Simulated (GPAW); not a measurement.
# TbTe (Fm-3m) in GPAW: convergence with smearing width (eV)

Aim: find how far smearing width (eV) must go before the results for TbTe settle, at PBE. This setting moves, with any that are tied to it; all else stays.

Program: GPAW 26.7.0. These are calculated values, not measurements. Logs are shortened: lines on timing, memory, paths and dates and some standing lists are left out, and cuts for length are marked. The log counts tension as positive stress, the text compression.

### Step 1. The structure

The structure is cubic, space group Fm-3m (No. 225). Conventional cell: a = 6.110 Å, b = 6.110 Å, c = 6.110 Å, α = 90.00°, β = 90.00°, γ = 90.00°. Tb (site symmetry m-3m) is surrounded by 6 Te at 3.06 Å. Te (site symmetry m-3m) is surrounded by 6 Tb at 3.06 Å.

### Step 2. With smearing width (eV) 0.5

Contents of run.py:

```python
from ase.dft.bandgap import bandgap
from ase.io import read, write
from ase.units import GPa
from gpaw import GPAW, PW

atoms = read('TbTe.xyz')
atoms.set_initial_magnetic_moments([6.0, 0.0])

calc = GPAW(mode=PW(800),
            xc='PBE',
            kpts={'size': (6, 6, 6), 'gamma': True},
            occupations={'name': 'marzari-vanderbilt', 'width': 0.5},
            nbands=26,
            convergence={'density': 1e-05, 'energy': 1e-05},
            maxiter=100,
            txt='gpaw.txt')
atoms.calc = calc
energy = atoms.get_potential_energy()
forces = atoms.get_forces()
stress = atoms.get_stress()
calc.write('gs.gpw')
write('result.traj', atoms)
print(f'Energy: {energy:.6f} eV')
print('Forces (eV/A):')
print(forces.round(4))
print('Stress (GPa):', (stress / GPa).round(3))
print('Moments:', calc.get_magnetic_moments().round(3))
print('Fermi level:', round(calc.get_fermi_level(), 4), 'eV')
print(f'Gap: {bandgap(calc)[0]:.4f} eV, direct: {bandgap(calc, direct=True)[0]:.4f} eV')
```

Contents of TbTe.xyz:

```xyz
2
Lattice="0.0000000000 3.0550000000 3.0550000000 3.0550000000 0.0000000000 3.0550000000 3.0550000000 3.0550000000 0.0000000000" Properties=species:S:1:pos:R:3 pbc="T T T"
Tb     0.0000000000      0.0000000000      0.0000000000
Te     3.0550000000      3.0550000000      3.0550000000
```

Potentials or basis: GPAW PAW data sets (gpaw-data 1.2.1), pw.

On the command line:

```bash
OMP_NUM_THREADS=1 python run.py
```

Run time: 100 s. Hardware: 1 thread of Arm Neoverse V1, shared host; peak memory 0.26 GiB.

What came out:

```
Free energy            : -13.8177 eV
Pressure               : 4.7 GPa
Band gap on the k mesh : none (metal or under the smearing width)
Net moment             : 5.58 μB per cell
Site moments           : Tb +5.54; Te -0.02 μB
```

### Step 3. With smearing width (eV) 0.3

run.py: that of step 2 with these lines changed.

```diff
@@ -11,3 +11,3 @@
             kpts={'size': (6, 6, 6), 'gamma': True},
-            occupations={'name': 'marzari-vanderbilt', 'width': 0.5},
+            occupations={'name': 'marzari-vanderbilt', 'width': 0.3},
             nbands=26,
```

TbTe.xyz is that of step 2.

Potentials or basis: GPAW PAW data sets (gpaw-data 1.2.1), pw.

On the command line:

```bash
OMP_NUM_THREADS=1 python run.py
```

It took 92 s on 1 thread of Arm Neoverse V1, shared host; peak memory 0.26 GiB.

Results:

```
Free energy            : -13.6502 eV
Pressure               : 4.2 GPa
Band gap on the k mesh : none (metal or under the smearing width)
Net moment             : 5.56 μB per cell
Site moments           : Tb +5.55; Te -0.02 μB
```

### Step 4. With smearing width (eV) 0.2

run.py: that of step 3 with these lines changed.

```diff
@@ -11,3 +11,3 @@
             kpts={'size': (6, 6, 6), 'gamma': True},
-            occupations={'name': 'marzari-vanderbilt', 'width': 0.3},
+            occupations={'name': 'marzari-vanderbilt', 'width': 0.2},
             nbands=26,
```

TbTe.xyz is that of step 3.

On the command line:

```bash
OMP_NUM_THREADS=1 python run.py
```

Run time: 1.7 min. Hardware: 1 thread of Arm Neoverse V1, shared host; peak memory 0.26 GiB.

It converged, with:

```
Free energy            : -13.5796 eV
Pressure               : 4.0 GPa
Band gap on the k mesh : none (metal or under the smearing width)
Net moment             : 5.55 μB per cell
Site moments           : Tb +5.55; Te -0.02 μB
```

### Step 5. With smearing width (eV) 0.15

run.py: that of step 4 with these lines changed.

```diff
@@ -11,3 +11,3 @@
             kpts={'size': (6, 6, 6), 'gamma': True},
-            occupations={'name': 'marzari-vanderbilt', 'width': 0.2},
+            occupations={'name': 'marzari-vanderbilt', 'width': 0.15},
             nbands=26,
```

TbTe.xyz is that of step 4.

On the command line:

```bash
OMP_NUM_THREADS=1 python run.py
```

It took 1.7 min on 1 thread of Arm Neoverse V1, shared host; peak memory 0.26 GiB.

It converged, with:

- Free energy: -13.5504 eV
- Pressure: 3.9 GPa
- Band gap on the k mesh: none (metal or under the smearing width)
- Net moment: 5.55 μB per cell
- Site moments: Tb +5.56; Te -0.02 μB

### Step 6. With smearing width (eV) 0.1

run.py: that of step 5 with these lines changed.

```diff
@@ -11,3 +11,3 @@
             kpts={'size': (6, 6, 6), 'gamma': True},
-            occupations={'name': 'marzari-vanderbilt', 'width': 0.15},
+            occupations={'name': 'marzari-vanderbilt', 'width': 0.1},
             nbands=26,
```

TbTe.xyz is that of step 5.

Potentials or basis: GPAW PAW data sets (gpaw-data 1.2.1), pw.

On the command line:

```bash
OMP_NUM_THREADS=1 python run.py
```

Run time: 1.9 min. Hardware: 1 thread of Arm Neoverse V1, shared host; peak memory 0.26 GiB.

Results (log left out):

```
Free energy            : -13.5278 eV
Pressure               : 3.7 GPa
Band gap on the k mesh : none (metal or under the smearing width)
Net moment             : 5.57 μB per cell
Site moments           : Tb +5.57; Te -0.02 μB
```

### Step 7. With smearing width (eV) 0.05

run.py: that of step 6 with these lines changed.

```diff
@@ -11,3 +11,3 @@
             kpts={'size': (6, 6, 6), 'gamma': True},
-            occupations={'name': 'marzari-vanderbilt', 'width': 0.1},
+            occupations={'name': 'marzari-vanderbilt', 'width': 0.05},
             nbands=26,
```

TbTe.xyz is that of step 6.

On the command line:

```bash
OMP_NUM_THREADS=1 python run.py
```

Wall time 1.8 min (1 thread of Arm Neoverse V1, shared host); peak memory 0.26 GiB.

It converged, with:

* Free energy: -13.5134 eV
* Pressure: 3.6 GPa
* Band gap on the k mesh: none (metal or under the smearing width)
* Net moment: 5.60 μB per cell
* Site moments: Tb +5.58; Te -0.02 μB

### Step 8. With smearing width (eV) 0.025

run.py: that of step 7 with these lines changed.

```diff
@@ -11,3 +11,3 @@
             kpts={'size': (6, 6, 6), 'gamma': True},
-            occupations={'name': 'marzari-vanderbilt', 'width': 0.05},
+            occupations={'name': 'marzari-vanderbilt', 'width': 0.025},
             nbands=26,
```

TbTe.xyz is that of step 7.

On the command line:

```bash
OMP_NUM_THREADS=1 python run.py
```

Run time: 1.8 min. Hardware: 1 thread of Arm Neoverse V1, shared host; peak memory 0.26 GiB.

Results (log left out):

- Free energy: -13.5089 eV
- Pressure: 3.6 GPa
- Band gap on the k mesh: none (metal or under the smearing width)
- Net moment: 5.58 μB per cell
- Site moments: Tb +5.57; Te -0.02 μB

### Step 9. With smearing width (eV) 0.01

run.py: that of step 8 with these lines changed.

```diff
@@ -11,3 +11,3 @@
             kpts={'size': (6, 6, 6), 'gamma': True},
-            occupations={'name': 'marzari-vanderbilt', 'width': 0.025},
+            occupations={'name': 'marzari-vanderbilt', 'width': 0.01},
             nbands=26,
```

TbTe.xyz is that of step 8.

Potentials or basis: GPAW PAW data sets (gpaw-data 1.2.1), pw.

On the command line:

```bash
OMP_NUM_THREADS=1 python run.py
```

gpaw.txt:

```text
__  _  _
 | _ |_)|_||  |
 |__||  | ||/\| - 26.7.0

Input parameters:
  mode=PW(ecut=800.0),
  convergence={'density': 1e-05, 'energy': 1e-05},
  kpts=MonkhorstPack(size=(6, 6, 6), gamma=True),
  maxiter=100,
  nbands=26,
  occupations=Occupations(name='marzari-vanderbilt', width=0.01),
  xc=XC(name='PBE')

Diagonalizing LCAO Hamiltonian
Converting LCAO to pw mode

                Te

       Tb

Atoms  # Å, Bohr magnetons
|   | symbol |        x |        y |        z |    initial magnetic moments |
|---|--------|----------|----------|----------|-----------------------------|
| 0 |     Tb | 0.000000 | 0.000000 | 0.000000 | ( 0.0000,  0.0000,  6.0000) |
| 1 |     Te | 3.055000 | 3.055000 | 3.055000 | ( 0.0000,  0.0000,  0.0000) |

Unit cell  # Å
| periodic |        x |        y |        z |  lengths |    angles |
|----------|----------|----------|----------|----------|-----------|
|      yes | 0.000000 | 3.055000 | 3.055000 | 4.320422 | 60.000000 |
|      yes | 3.055000 | 0.000000 | 3.055000 | 4.320422 | 60.000000 |
|      yes | 3.055000 | 3.055000 | 0.000000 | 4.320422 | 60.000000 |

Number of symmetries: 48
Symmetry operations  # r_c * U_cc + t_c -> r_c
|    | kind |            matrix            |
|----|------|------------------------------|
|  0 |  σ   |  1, 0, 0,  1, 0,-1,  1,-1, 0 |
|  1 |  C2  |  1, 0, 0,  1,-1, 0,  1, 0,-1 |
|  2 |  E   |  1, 0, 0,  0, 1, 0,  0, 0, 1 |
|  3 |  σ   |  1, 0, 0,  0, 0, 1,  0, 1, 0 |
|  4 |  C4  |  1, 0,-1,  1, 0, 0,  1,-1, 0 |
|  5 |  S6  |  1, 0,-1,  1,-1, 0,  1, 0, 0 |
|  6 |  σ   |  1, 0,-1,  0, 1,-1,  0, 0,-1 |
|  7 |  C3  |  1, 0,-1,  0, 0,-1,  0, 1,-1 |
|  8 |  S6  |  1,-1, 0,  1, 0, 0,  1, 0,-1 |
|  9 |  C4  |  1,-1, 0,  1, 0,-1,  1, 0, 0 |
| 10 |  C3  |  1,-1, 0,  0,-1, 1,  0,-1, 0 |
| 11 |  σ   |  1,-1, 0,  0,-1, 0,  0,-1, 1 |
| 12 |  σ   |  0, 1, 0,  1, 0, 0,  0, 0, 1 |
| 13 |  C4  |  0, 1, 0,  0, 1,-1, -1, 1, 0 |
| 14 |  C3  |  0, 1, 0,  0, 0, 1,  1, 0, 0 |
| 15 |  S6  |  0, 1, 0, -1, 1, 0,  0, 1,-1 |
| 16 |  C2  |  0, 1,-1,  1, 0,-1,  0, 0,-1 |
| 17 |  σ   |  0, 1,-1,  0, 1, 0, -1, 1, 0 |
| 18 |  S4  |  0, 1,-1,  0, 0,-1,  1, 0,-1 |
| 19 |  C4  |  0, 1,-1, -1, 1, 0,  0, 1, 0 |
| 20 |  C3  |  0, 0, 1,  1, 0, 0,  0, 1, 0 |
| 21 |  σ   |  0, 0, 1,  0, 1, 0,  1, 0, 0 |
| 22 |  S6  |  0, 0, 1,  0,-1, 1, -1, 0, 1 |
| 23 |  C4  |  0, 0, 1, -1, 0, 1,  0,-1, 1 |
| 24 |  S4  |  0, 0,-1,  1, 0,-1,  0, 1,-1 |
| 25 |  C3  |  0, 0,-1,  0, 1,-1,  1, 0,-1 |
| 26 |  C2  |  0, 0,-1,  0,-1, 0, -1, 0, 0 |
| 27 |  S6  |  0, 0,-1, -1, 0, 0,  0,-1, 0 |
| 28 |  S4  |  0,-1, 1,  1,-1, 0,  0,-1, 0 |
| 29 |  C4  |  0,-1, 1,  0, 0, 1, -1, 0, 1 |
| 30 |  C2  |  0,-1, 1,  0,-1, 0,  1,-1, 0 |
| 31 |  σ   |  0,-1, 1, -1, 0, 1,  0, 0, 1 |
| 32 |  C3  |  0,-1, 0,  1,-1, 0,  0,-1, 1 |
| 33 |  S6  |  0,-1, 0,  0, 0,-1, -1, 0, 0 |
| 34 |  S4  |  0,-1, 0,  0,-1, 1,  1,-1, 0 |
| 35 |  C2  |  0,-1, 0, -1, 0, 0,  0, 0,-1 |
| 36 |  C2  | -1, 1, 0,  0, 1, 0,  0, 1,-1 |
| 37 |  S6  | -1, 1, 0,  0, 1,-1,  0, 1, 0 |
| 38 |  S4  | -1, 1, 0, -1, 0, 1, -1, 0, 0 |
| 39 |  C3  | -1, 1, 0, -1, 0, 0, -1, 0, 1 |
| 40 |  S6  | -1, 0, 1,  0, 0, 1,  0,-1, 1 |
| 41 |  C2  | -1, 0, 1,  0,-1, 1,  0, 0, 1 |
| 42 |  C3  | -1, 0, 1, -1, 1, 0, -1, 0, 0 |
| 43 |  S4  | -1, 0, 1, -1, 0, 0, -1, 1, 0 |
| 44 |  C2  | -1, 0, 0,  0, 0,-1,  0,-1, 0 |
| 45 |  i   | -1, 0, 0,  0,-1, 0,  0, 0,-1 |
| 46 |  σ   | -1, 0, 0, -1, 1, 0, -1, 0, 1 |
| 47 |  C2  | -1, 0, 0, -1, 0, 1, -1, 1, 0 |

BZ-sampling:
  Number of BZ points: 216
  Number of IBZ points: 16

  Monkhorst-Pack size: [6, 6, 6]
  Monkhorst-Pack shift: [0.08333333333333333, 0.08333333333333333, 0.08333333333333333]

K-points  # in reciprocal-cell coordinates
|     |                                coordinates |     weight |
|-----|--------------------------------------------|------------|
|   0 | (  0.00000000,   0.00000000,   0.00000000) | 0.00462963 |
|   1 | (  0.16666667,   0.16666667,   0.00000000) | 0.02777778 |
|   2 | (  0.16666667,   0.16666667,   0.16666667) | 0.03703704 |
|   3 | (  0.33333333,   0.16666667,   0.16666667) | 0.05555556 |
|   4 | (  0.33333333,   0.33333333,  -0.33333333) | 0.05555556 |
|   5 | (  0.33333333,   0.33333333,   0.00000000) | 0.02777778 |
|   6 | (  0.33333333,   0.33333333,   0.16666667) | 0.11111111 |
|   7 | (  0.33333333,   0.33333333,   0.33333333) | 0.03703704 |
|   8 | (  0.50000000,   0.33333333,  -0.33333333) | 0.11111111 |
|   9 | (  0.50000000,   0.33333333,  -0.16666667) | 0.05555556 |
| ... |                                            |            |
|  15 | (  0.50000000,   0.50000000,   0.50000000) | 0.01851852 |

Plane wave coefficients: 2954
Cutoff: 800.0 eV

Spin-components: 2 (collinear spins)
Bands:           26
Projectors:      13
Spin-degeneracy: 1
Datatype:        complex128

Parallelization:
  kpt:    1
  domain: 1
  band:   1

Density:
  Valence electrons: 25.0
  Components: 2
  Grid points: [30 30 30]
  Charge: 0.0  # |e|

Potential:
  Grid points: [30 30 30]

species:
  Tb:
    name:    Terbium
    Z:       65.0
    valence: 19
    core:    46
    charge:  0.0  # [|e|]
    compensation charges:
      type: gauss
      rc: 0.35  # [Å]
      lmax: 2
    cutoffs:
      filter: 1.17  # [Å]
      core: 1.82  # [Å]
    projectors
    | kind |    occ | energy [eV] | rcut [Å] |
    |------|--------|-------------|----------|
    |   5s |  2.000 |     -47.485 |    1.164 |
    |   6s |  2.000 |      -3.705 |    1.164 |
    |   5p |  6.000 |     -24.831 |    1.164 |
    |   6p |  0.000 |      -1.172 |    1.164 |
    |   5d |  0.000 |      -1.301 |    1.164 |
    |   4f |  9.000 |      -3.024 |    1.164 |
    |    d |        |      25.911 |    1.164 |
    |    f |        |      24.187 |    1.164 |

    Using partial waves for Tb as LCAO basis

  Te:
    name:    Tellurium
    Z:       52.0
    valence: 6
    core:    46
    charge:  0.0  # [|e|]
    compensation charges:
      type: gauss
      rc: 0.36  # [Å]
      lmax: 2
    cutoffs:
      filter: 2.09  # [Å]
      core: 3.17  # [Å]
    projectors
    | kind |    occ | energy [eV] | rcut [Å] |
    |------|--------|-------------|----------|
    |   5s |  2.000 |     -15.089 |    1.180 |
    |   5p |  4.000 |      -5.955 |    1.196 |
    |    s |        |      12.123 |    1.180 |
    |    p |        |      21.256 |    1.196 |
    |    d |        |       0.000 |    1.238 |

    Using partial waves for Te as LCAO basis

Reference energy: -503405.930051  # eV

eigensolver:
  PPCG
  Converge bands: occupied
  niter=2

density mixing:
  MSR1-Mixer
  Pratt-step length: 0.05
  Maximum mixing coefficient: 0.75
  Old densities: 10
  SVD Regularization: 0.005
  Good broyden scale: 1.0
  Trust region scale: 1.0
  Backstep threshold: 4.0
  History deletion threshold: 6.0
  Fourier metric: weight=20.0, sigma=0.015

occupation numbers:
  Marzari-Vanderbilt:
    width: 0.0100  # eV

poisson solver:
  ecut: 6400.0  # eV

xc functional:
  name: PBE with 2 nearest neighbor stencil

convergence criteria:
- Maximum integral of absolute [dens]ity change: 1e-05 electrons / valence electron
- Maximum [total energy] change in last 3 cyles: 1e-05 eV / valence electron
- Maximum integral of absolute [eigenst]ate change: 4e-08 eV^2 / valence electron
maximum number of iterations: 100

SCF iterations
|iter     | |      energy | eigst |  dens |  magmom |
|---------|-|-------------|-------|-------|---------|
|iter:   1| |  -20.824344 | -0.02 |       |  +5.8296|
|iter:   2| |  -13.582524 | -0.62 | -0.24 |  +5.5872|
|iter:   3| |  -13.463431 | -2.64 | -1.03 |  +5.6070|
|iter:   4| |  -13.513271 | -2.26 | -1.14 |  +5.6302|
|iter:   5| |  -13.858533 | -1.82 | -1.25 |  +5.6378|
|iter:   6| |  -13.748177 | -3.08 | -1.17 |  +5.6147|
|iter:   7| |  -13.556070 | -2.50 | -1.19 |  +5.5858|
|iter:   8| |  -13.533825 | -3.54 | -1.56 |  +5.5750|
|iter:   9| |  -13.509369 | -3.03 | -1.63 |  +5.5335|
|iter:  10| |  -13.507721 | -4.05 | -2.15 |  +5.5360|
|iter:  11| |  -13.507815 | -5.01 | -2.39 |  +5.5636|
|iter:  12| |  -13.507892c| -5.76 | -2.78 |  +5.5805|
|iter:  13| |  -13.507901c| -6.53 | -3.43 |  +5.5834|
|iter:  14| |  -13.507903c| -7.39 | -3.95 |  +5.5833|
|iter:  15| |  -13.507903c| -7.98c| -4.20 |  +5.5833|
|iter:  16| |  -13.507903c| -8.14c| -4.76 |  +5.5833|
|iter:  17| |  -13.507903c| -7.72c| -5.21c|  +5.5833|

Converged in 17 steps
Energy contributions relative to reference atoms: (reference = -503405.930051)

Energy contributions:
  Kinetic:         -27.556884
  Coulomb:          23.767547
  Zero:              1.356719
  External:          0.000000
  Xc:              -11.075276
  Entropy:          -0.000010
  Spinorbit:         0.000000
  ----------------------------
  Free energy:     -13.507903
  Extrapolated:    -13.507903

dipole moment: (-32.950958, -32.950958, -32.950958)  # |e|*Ang

Total magnetic moment: (0.000000, 0.000000, 5.583345)

Local magnetic moments
|        x |        y |         z |
|----------|----------|-----------|
| 0.000000 | 0.000000 |  5.574388 |  # Tb   0
| 0.000000 | 0.000000 | -0.016886 |  # Te   1

Fermi level: 9.501
Eigenvalues  # (at kpt = [0.000, 0.000, 0.000])
| band index |      eig [eV] | occ [0-1] |      eig [eV] | occ [0-1] |
|------------|---------------|-----------|---------------|-----------|
|          0 |       -36.926 |     1.000 |       -34.430 |     1.000 |
|        ... |               |           |               |           |
|          4 |        -3.413 |     1.000 |        -3.397 |     1.000 |
|          5 |         5.206 |     1.000 |         7.358 |     1.000 |
|          6 |         5.206 |     1.000 |         7.358 |     1.000 |
|          7 |         5.206 |     1.000 |         7.358 |     1.000 |
|          8 |         5.263 |     1.000 |         9.474 |     1.004 |
|          9 |         5.366 |     1.000 |         9.619 |     0.000 |
|         10 |         5.366 |     1.000 |         9.619 |     0.000 |
|         11 |         5.366 |     1.000 |         9.619 |     0.000 |
|         12 |         7.929 |     1.000 |        10.016 |     0.000 |
|         13 |         7.929 |     1.000 |        10.016 |     0.000 |
|         14 |         7.929 |     1.000 |        10.016 |     0.000 |
|         15 |         9.711 |     0.000 |        10.050 |     0.000 |
|         16 |         9.711 |     0.000 |        10.050 |     0.000 |
|         17 |         9.711 |     0.000 |        10.050 |     0.000 |
|         18 |        10.415 |     0.000 |        10.868 |     0.000 |
|         19 |        10.415 |     0.000 |        10.868 |     0.000 |
|        ... |               |           |               |           |
|         25 |        21.221 |     0.000 |        21.804 |     0.000 |

No gap
No difference between direct/indirect transitions

Forces  # eV/Ang
|       x |        y |        z |
|---------|----------|----------|
| 0.00000 |  0.00000 | -0.00000 |  # Tb   0
| 0.00000 | -0.00000 | -0.00000 |  # Te   1

Stress tensor  # eV/Ang^3
|         x |         y |         z |
|-----------|-----------|-----------|
| -0.022500 | -0.000000 | -0.000000 |
| -0.000000 | -0.022500 |  0.000000 |
| -0.000000 |  0.000000 | -0.022500 |

# Writing to gs.gpw (mode='')
```

Wall time 1.7 min (1 thread of Arm Neoverse V1, shared host); peak memory 0.26 GiB.

What came out:

| Item | Value |
| --- | --- |
| Free energy | -13.5079 eV |
| Pressure | 3.6 GPa |
| Band gap on the k mesh | none (metal or under the smearing width) |
| Net moment | 5.58 μB per cell |
| Site moments | Tb +5.57; Te -0.02 μB |

### Step 10. Result

```csv
smearing width (eV),"energy less the tightest run, at zero smearing (meV/atom)",pressure (GPa),largest site moment (μB),SCF cycles,CPU time (s),peak memory (GiB)
0.5,-154.88,4.65,5.54,17,100,0.26
0.3,-71.14,4.25,5.55,15,92,0.26
0.2,-35.83,3.99,5.55,17,100,0.26
0.15,-21.27,3.86,5.56,17,100,0.26
0.1,-9.92,3.72,5.57,19,110,0.26
0.05,-2.77,3.61,5.58,18,110,0.26
0.025,-0.47,3.62,5.57,18,110,0.26
0.01,0.00,3.60,5.57,17,100,0.26
```

Against the tightest run, the energy stays within 1 meV/atom from 0.025 on; the pressure stays within 0.1 GPa from 0.05 on; the largest site moment stays within 0.02 μB from 0.15 on. Narrower smearing needs a denser k mesh, so at a fixed mesh the narrowest width isn't the most accurate. The tightest run that finished is the yardstick and may itself not be fully converged.

Caveats: one-centre terms of the f shell are cut off; the magnetic or orbital state may not be the lowest; this smearing can pin the Fermi level at a band edge; spin-orbit coupling is left out, which moves the levels of the heavy elements; without U or exact exchange the f levels are misplaced, which can close gaps and shift moments and volumes.
